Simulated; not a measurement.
Runs of the program on CrB4. It takes space group Immm (No. 71, orthorhombic). Conventional cell: a = 2.872 Å, b = 4.748 Å, c = 5.486 Å, α = 90.00°, β = 90.00°, γ = 90.00°. Cr (site symmetry mmm) has 12 B at 2.10 to 2.22 Å as nearest neighbours. B (site symmetry m) has 4 B at 1.71 to 1.85 Å as nearest neighbours.

```csv
U,gap on the mesh (eV),pressure (GPa),moment (μB),largest force (eV/Å)
Cr d U = 5 eV,none,15.8,1.80,0.89
Cr d U = 4 eV,none,(c),(b),(a)
Cr d U = 3 eV,none,9.1,1.51,0.73
Cr d U = 6 eV,none,21.6,2.09,(d)
```

Alike in all rows: task density of states; level r2SCAN+U; potentials or basis built-in PAW; spin collinear, ferromagnetic start; cell as given; k mesh 8 × 8 × 8; cutoff (eV) 500; smearing fermi-dirac 0.05 eV.

Question: Fill in the values left out.

Answer: (a) 0.79; (b) 1.65; (c) 12.2; (d) 1.07.

Caveats: the magnetic or orbital state may not be the lowest; a cell with one magnetic atom can't hold antiferromagnetic order, which such compounds often take; the PAW data sets come from PBE, with cores solved anew for the run's functional, which leaves a small shift of forces and pressure; the U is typed as a test and isn't derived for this compound; forces of over 1 eV/Å show positions far from the minimum, so gaps and moduli don't describe the material at rest (some runs).

A gap of «none» marks a metal or a gap under the smearing width.

Run times: 4 timed runs behind this (inputs of 5 atoms) took 34 to 62 s of wall time each, on 2 threads of Arm Neoverse V2. Launch command: `dft run input.yaml --threads 2 --pin off --max-ram 5632MiB --backend cpu --events-out ev --progress --plain --runs-dir out`. The hosts were shared, so the times are rough. The program was a development build.
